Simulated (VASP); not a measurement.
# H4NF (P6_3mc) in VASP: single point with PBE

Aim: the single point of H4NF with PBE.

Everything below comes from runs of VASP 6.6.1. Logs are shortened: lines on timing, memory, paths and dates and some standing lists are left out, and cuts for length are marked.

## (1) The crystal as given

The structure is hexagonal, space group P6_3mc (No. 186). The conventional cell has a = 4.472 Å, b = 4.472 Å, c = 7.216 Å, α = 90.00°, β = 90.00°, γ = 120.00°. N (site symmetry 3m) has 4 H at 1.03 Å as nearest neighbours. H (site symmetry 3m) has 1 N at 1.03 Å as nearest neighbours. Around H (site symmetry m) lie 1 N at 1.03 Å. Around F (site symmetry 3m) lie 4 H at 1.67 to 1.71 Å.

## (2) Single point, PBE

INCAR reads:

```
SYSTEM = H4NF
PREC = Accurate ; ENCUT = 520
EDIFF = 1E-6 ; ISMEAR = -1
SIGMA = 0.1 ; LREAL = .FALSE.
LASPH = .TRUE. ; NELM = 100
ALGO = Fast ; ISIF = 2
LWAVE = .FALSE. ; LCHARG = .TRUE.
GGA = PE ; LELF = .TRUE.
LVHAR = .TRUE. ; NBANDS = 28
```

KPOINTS reads:

```
regular mesh
0
G
  7 7 4
  0 0 0
```

POSCAR reads:

```
H4NF
1.0
    4.4719410000      0.0000000000      0.0000000000
   -2.2359710000      3.8728160000      0.0000000000
    0.0000000000      0.0000000000      7.2159950000
N H F
2 8 2
Direct
    0.3333000000      0.6667000000      0.3735000000
    0.6666000000      0.3333000000      0.8735000000
    0.3333000000      0.6667000000      0.2308000000
    0.6666000000      0.3333000000      0.7308000000
    0.4583000000      0.5417000000      0.4214000000
    0.9166000000      0.4583000000      0.9214000000
    0.4583000000      0.9166000000      0.4214000000
    0.5417000000      0.4583000000      0.9214000000
    0.0834000000      0.5417000000      0.4214000000
    0.5417000000      0.0834000000      0.9214000000
    0.3333000000      0.6667000000      0.0000000000
    0.6666000000      0.3333000000      0.5000000000
```

Potentials or basis: VASP PAW PBE potentials, release 64 (N, H, F).

Launch:

```sh
$ cat potpaw_PBE.64/N/POTCAR potpaw_PBE.64/H/POTCAR potpaw_PBE.64/F/POTCAR > POTCAR
$ mpirun -np 1 vasp_std > vasp.out
```

OUTCAR:

```text
SYSTEM = H4NF
   PREC = Accurate
   ENCUT = 520
   EDIFF = 1E-6
   ISMEAR = -1
   LREAL = .FALSE.
   LASPH = .TRUE.
   NELM = 100
   ISIF = 2
   GGA = PE

 ion  position               nearest neighbor table
   1  0.333  0.667  0.373-   9 1.03   7 1.03   5 1.03   3 1.03
   2  0.667  0.333  0.873-   8 1.03  10 1.03   6 1.03   4 1.03
   3  0.333  0.667  0.231-   1 1.03
   4  0.667  0.333  0.731-   2 1.03
   5  0.458  0.542  0.421-   1 1.03
   6  0.917  0.458  0.921-   2 1.03
   7  0.458  0.917  0.421-   1 1.03
   8  0.542  0.458  0.921-   2 1.03
   9  0.083  0.542  0.421-   1 1.03
  10  0.542  0.083  0.921-   2 1.03
  11  0.333  0.667  0.000-
  12  0.667  0.333  0.500-

  LATTYP: Found a hexagonal cell.
 ALAT       =     4.4719410000
 C/A-ratio  =     1.6136158773

  Lattice vectors:

 A1 = (   4.4719410000,   0.0000000000,   0.0000000000)
 A2 = (  -2.2359710000,   3.8728160000,   0.0000000000)
 A3 = (   0.0000000000,   0.0000000000,   7.2159950000)

Analysis of symmetry for initial positions (statically):
=====================================================================
 Subroutine PRICEL returns:
 Original cell was already a primitive cell.

 Routine SETGRP: Setting up the symmetry group for a
 hexagonal supercell.

 Subroutine GETGRP returns: Found  2 space group operations
 (whereof  1 operations were pure point group operations)
 out of a pool of 24 trial point group operations.

The static configuration has the point symmetry C_1 .
 The point group associated with its full space group is C_1h.

Analysis of symmetry for dynamics (positions and initial velocities):
=====================================================================
 Subroutine PRICEL returns:
 Original cell was already a primitive cell.

 Routine SETGRP: Setting up the symmetry group for a
 hexagonal supercell.

 Subroutine GETGRP returns: Found  2 space group operations
 (whereof  1 operations were pure point group operations)
 out of a pool of 24 trial point group operations.

The dynamic configuration has the point symmetry C_1 .
 The point group associated with its full space group is C_1h.

 Subroutine INISYM returns: Found  2 space group operations
 (whereof  1 operations are pure point group operations),
 and found     1 'primitive' translations

----------------------------------------------------------------------------------------

                                     Primitive cell

  volume of cell :     124.9739

  direct lattice vectors                    reciprocal lattice vectors
     4.471941000  0.000000000  0.000000000     0.223616546  0.129105052  0.000000000
    -2.235971000  3.872816000  0.000000000     0.000000000  0.258210047  0.000000000
     0.000000000  0.000000000  7.215995000     0.000000000  0.000000000  0.138581027

  length of vectors
     4.471941000  4.471942540  7.215995000     0.258210136  0.258210047  0.138581027

  position of ions in fractional coordinates (direct lattice)
     0.333300000  0.666700000  0.373500000
     0.666600000  0.333300000  0.873500000
     0.333300000  0.666700000  0.230800000
     0.666600000  0.333300000  0.730800000
     0.458300000  0.541700000  0.421400000
     0.916600000  0.458300000  0.921400000
     0.458300000  0.916600000  0.421400000
     0.541700000  0.458300000  0.921400000
     0.083400000  0.541700000  0.421400000
     0.541700000  0.083400000  0.921400000
     0.333300000  0.666700000  0.000000000
     0.666600000  0.333300000  0.500000000

  ion indices of the primitive-cell ions
   primitive index   ion index
                 1           1
                 2           2
                 3           3
                 4           4
                 5           5
                 6           6
                 7           7
                 8           8
                 9           9
                10          10
                11          11
                12          12

----------------------------------------------------------------------------------------

 KPOINTS: regular mesh

Automatic generation of k-mesh.
 Grid dimensions read from file:
 generate k-points for:    7    7    4

 Generating k-lattice:

  Cartesian coordinates                     Fractional coordinates (reciprocal lattice)
     0.031945221  0.018443579  0.000000000     0.142857143  0.000000000  0.000000000
     0.000000000  0.036887150  0.000000000     0.000000000  0.142857143  0.000000000
     0.000000000  0.000000000  0.034645257     0.000000000  0.000000000  0.250000000

  Length of vectors
     0.036887162  0.036887150  0.034645257

  Shift w.r.t. Gamma in fractional coordinates (k-lattice)
     0.000000000  0.000000000  0.000000000

 Subroutine IBZKPT returns following result:
 ===========================================

 Found     60 irreducible k-points:

 Following reciprocal coordinates:
            Coordinates               Weight
  0.000000  0.000000  0.000000      1.000000
  0.142857 -0.000000  0.000000      4.000000
  0.000000  0.142857  0.000000      2.000000
  0.285714  0.000000  0.000000      4.000000
  0.000000  0.285714  0.000000      2.000000
  0.428571 -0.000000  0.000000      4.000000
[... 16 lines left out ...]
 -0.285714  0.285714  0.250000      4.000000
  0.428571 -0.000000  0.250000      4.000000
 [... further k-points ...]
   k-points           NKPTS =     60   k-points in BZ     NKDIM =     60   number of bands    NBANDS=     28
   number of dos      NEDOS =    301   number of ions     NIONS =     12
   total plane-waves  NPLWV =  69984
   dimension x,y,z NGX =    36 NGY =   36 NGZ =   54
   dimension x,y,z NGXF=    72 NGYF=   72 NGZF=  108
   ions per type =               2   8   2
   NGX,Y,Z   is equivalent  to a cutoff of  13.38, 13.38, 12.44 a.u.
   NGXF,Y,Z  is equivalent  to a cutoff of  26.77, 26.77, 24.88 a.u.
 SYSTEM =  H4NF
   PREC   = accura    normal or accurate (medium, high low for compatibility)
   ISTART =      0    job   : 0-new  1-cont  2-samecut
   ICHARG =      2    charge: 1-file 2-atom 10-const
   ISPIN  =      1    spin polarized calculation?
   LNONCOLLINEAR =      F non collinear calculations
   LSORBIT =      F    spin-orbit coupling
   LASPH  =      T    aspherical Exc in radial PAW
   ENCUT  =  520.0 eV  38.22 Ry    6.18 a.u.   8.31  8.31 13.42*2*pi/ulx,y,z
   NELM   =    100;   NELMIN=  2; NELMDL= -5     # of ELM steps
   EDIFF  = 0.1E-05   stopping-criterion for ELM
   LREAL  =      F    real-space projection
   EDIFFG = 0.1E-04   stopping-criterion for IOM
   NSW    =      0    number of steps for IOM
   IBRION =     -1    ionic relax: 0-MD 1-quasi-New 2-CG
   NFREE  =      0    steps in history (QN), initial steepest desc. (CG)
   ISIF   =      2    stress and relaxation
   ISYM   =      2    0-nonsym 1-usesym 2-fastsym
   POTIM  = 0.5000    time-step for ionic-motion
   TEBEG  =    0.0;   TEEND  =   0.0 temperature during run
   PSTRESS=    0.0 pullay stress
   NELECT =      32.0000    total number of electrons
   NUPDOWN=      -1.0000    fix difference up-down
   EMIN   =  10.00;   EMAX   =-10.00  energy-range for DOS
   EFERMI =   0.00;   METHOD = LEGACY
   ISMEAR =    -1;   SIGMA  =   0.10  broadening in eV -4-tet -1-fermi 0-gaus
   EFERMI_NEDOS =   21; number of points for ismear=-14 and -15
   IALGO  =     68    algorithm
   IMIX   =      4    mixing-type and parameters
     AMIX     =   0.40;   BMIX     =  1.00
     AMIX_MAG =   1.60;   BMIX_MAG =  1.00
  volume/ion in A,a.u.               =      10.41        70.28
  Fermi-wavevector in a.u.,A,eV,Ry     =   1.039565  1.964494 14.703762  1.080696
  Thomas-Fermi vector in A             =   2.174101
   LORBIT       =      0    0 simple, 1 ext, 2 COOP (PROOUT), +10 PAW based schemes
   GGA     = PE    functional components
   LHFCALC =     F    Hartree Fock is set to
   AEXX    =    0.0000 exact exchange contribution
   IVDW    =     0    specifies the selected vdW correction
   LEPSILON=     F    determine dielectric tensor
   LRPA    =     F    only Hartree local field effects (RPA)
 non-spin polarized calculation
 RMM-DIIS sequential band-by-band and
  energy-cutoff  :      520.00
  volume of cell :      124.97
 maximum number of plane-waves:      3393
 NGX is ok and might be reduce to    36
   NGX = 17   NGY = 17   NGZ = 27

 number of electron      32.0000007 magnetization

 Free energy of the ion-electron system (eV)
  ---------------------------------------------------
  ext. energy  EPLUGINS =         0.00000000
  ---------------------------------------------------
  free energy    TOTEN  =       -58.54995980 eV

  energy without entropy =      -58.54995980  energy(sigma->0) =      -58.54995980

 E-fermi :  -1.7717     XC(G=0):  -6.4709

 val. band max:       -4.2234673780   @ k =   0.4286   0.2857   0.0000
 cond. band min:       1.6704726286   @ k =   0.0000   0.0000   0.0000
 fundamental gap:      5.8939400066
 Fermi energy:        -1.7717012739

 k-point     1 :       0.0000    0.0000    0.0000
  band No.  band energies     occupation
      1     -23.3565      2.00000
      2     -23.2488      2.00000
      3     -19.9212      2.00000
      4     -19.7466      2.00000
      5      -9.5339      2.00000
      6      -9.5321      2.00000
[... 20 lines left out ...]
     27       9.3538      0.00000
     28      10.9959      0.00000

 k-point     2 :       0.1429   -0.0000    0.0000
  band No.  band energies     occupation
      1     -23.3403      2.00000
      2     -23.2413      2.00000
      3     -19.9331      2.00000
      4     -19.7733      2.00000
      5      -9.6457      2.00000
      6      -9.5558      2.00000
[... 674 lines left out ...]
 k-point    24 :       0.4286   -0.0000    0.2500
  band No.  band energies     occupation
      1     -23.2573      2.00000
      2     -23.2262      2.00000
      3     -19.9572      2.00000
      4     -19.9077      2.00000
      5      -9.7117      2.00000
      6      -9.6237      2.00000
[... 20 lines left out ...]
     27       9.6825      0.00000
     28       9.8475      0.00000

 [... further k-points ...]

------------------------ aborting loop because EDIFF is reached ----------------------------------------

  FORCE on cell =-STRESS in cart. coord.  units (eV):
  Direction    XX          YY          ZZ          XY          YZ          ZX
  --------------------------------------------------------------------------------------
  -------------------------------------------------------------------------------------
  Total        1.7737098      1.7883624      2.1207092     -0.0000002      0.0000000     -0.0083055
  in kB       22.7391382     22.9269858     27.1877055     -0.0000030      0.0000000     -0.1064778
  external PRESSURE =      24.2846098 kB  Pullay stress =       0.0000000 kB

 VOLUME and BASIS-vectors are now :
 -----------------------------------------------------------------------------
  energy-cutoff  :      520.00
  volume of cell :      124.97
      direct lattice vectors                 reciprocal lattice vectors
     4.471941000  0.000000000  0.000000000     0.223616546  0.129105052  0.000000000
    -2.235971000  3.872816000  0.000000000     0.000000000  0.258210047  0.000000000
     0.000000000  0.000000000  7.215995000     0.000000000  0.000000000  0.138581027

 POSITION                                       TOTAL-FORCE (eV/Angst)
 -----------------------------------------------------------------------------------
     -0.00022      2.58201      2.69517         0.012136     -0.007777      0.110478
      2.23575      1.29081      6.30317         0.012136      0.007777      0.110478
     -0.00022      2.58201      1.66545        -0.000145     -0.000007     -0.848212
      2.23575      1.29081      5.27345        -0.000145      0.000007     -0.848212
      0.83827      2.09790      3.04082         0.678710     -0.392124      0.264642
      3.07424      1.77491      6.64882         0.678710      0.392124      0.264642
     -0.00000      3.54982      3.04082        -0.001426      0.795643      0.269511
      1.39770      1.77491      6.64882        -0.689119      0.396490      0.269240
     -0.83827      2.09790      3.04082        -0.689119     -0.396490      0.269240
      2.23597      0.32299      6.64882        -0.001426     -0.795643      0.269511
     -0.00022      2.58201      0.00000        -0.000156     -0.000755     -0.065658
      2.23575      1.29081      3.60800        -0.000156      0.000755     -0.065658
 -----------------------------------------------------------------------------------
    total drift:                                0.000075      0.000000      0.000516

  FREE ENERGIE OF THE ION-ELECTRON SYSTEM (eV)
  ---------------------------------------------------
  free  energy   TOTEN  =       -58.5499597977 eV

  energy  without entropy=      -58.5499597976  energy(sigma->0) =      -58.54995980
```

Run time: 2.6 min. Hardware: 1 thread of AMD EPYC 9R45 (Zen 5), shared host; peak memory 0.31 GiB.

Results:

```
Free energy            : -58.5500 eV
Pressure               : 2.4 GPa
Largest force          : 0.848 eV/Å
Band gap on the k mesh : 5.89 eV, indirect (least direct gap 6.08 eV)
```

Forces in eV/Å, atoms in the order of the input:
```
N    0.012 -0.008  0.110
N    0.012  0.008  0.110
H    0.000  0.000 -0.848
H    0.000  0.000 -0.848
H    0.679 -0.392  0.265
H    0.679  0.392  0.265
H   -0.001  0.796  0.270
H   -0.689  0.396  0.269
H   -0.689 -0.396  0.269
H   -0.001 -0.796  0.270
F    0.000 -0.001 -0.066
F    0.000  0.001 -0.066
```

Caveat: an odd mesh through Γ misses points on the zone boundary, where band edges often lie.
